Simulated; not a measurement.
# BaGa2H2, one cell by several methods

```
Ba Ga H
1.0
     4.52860    0.00000    0.00000
    -2.26430    3.92188    0.00000
     0.00000    0.00000    4.89910
Ba Ga H
1 2 2
Cartesian
  0.0000 0.0000 0.0000
  0.0000 2.6146 2.2928
  2.2643 1.3073 2.6063
  0.0000 2.6146 0.6036
  2.2643 1.3073 4.2955
```

Atom numbers follow the list: Ba1, Ga2, Ga3, H4, H5.

The cell is COD entry 4123998, as deposited and not checked against the literature; nothing was relaxed.

No spin–orbit coupling, which matters for the heavy atoms here.

Levels of theory: DFT, PBE, PAW with the program's default frozen-core files, scalar-relativistic; DFT, PBE, all-electron PAW with datasets made for the crystal, scalar-relativistic; DFT, PBE, all-electron LAPW, scalar-relativistic.

For PAW: a Γ-centred 5×5×4 k mesh, Fermi–Dirac smearing of 0.03 eV, cutoff 420 eV, no spin polarisation; the mesh is coarse along some axis. The crystal-made all-electron datasets (AE datasets) take a cutoff of 400 eV at this cell. LAPW targets a basis error of 1 meV/atom. The runs share mesh, smearing and spin set-up. Plane-wave (PAW) pressures include the program's estimate of the Pulay term.

Stress and pressure are positive in compression.

No spin–orbit coupling: at heavy atoms the gradients can be off by tens of per cent for that reason.

In a metal, gradients converge slowly with the k mesh: the values move by tens of per cent from one mesh to another, at times in sign, so only the comparison on one mesh counts.

Levels count from the Fermi level.

```csv
quantity,PAW,AE datasets,LAPW
pressure (GPa),0.73,0.73,0.73
"force on Ga2, z (eV/Å)",0.052,0.049,0.049
"force on H4, z (eV/Å)",-0.047,-0.044,-0.044
highest filled level at A (eV),-2.384,-2.384,-2.384
lowest empty level at A (eV),0.110,0.112,0.112
highest filled level at Γ (eV),-0.501,-0.502,-0.502
lowest empty level at Γ (eV),0.363,0.364,0.364
highest filled level at M (eV),-0.172,-0.172,-0.172
lowest empty level at M (eV),1.867,1.868,1.868
field gradient Vzz at Ba1 (10²¹ V/m²),5.71,5.69,–
field gradient Vzz at Ga2 (10²¹ V/m²),2.40,2.39,–
field gradient Vzz at H4 (10²¹ V/m²),0.58,0.56,–
```

Time and hardware: 3 timed runs behind this (inputs of 5 atoms) needed 25 to 47 s of wall time each, on 2 threads (processor not recorded). The program was a development build.
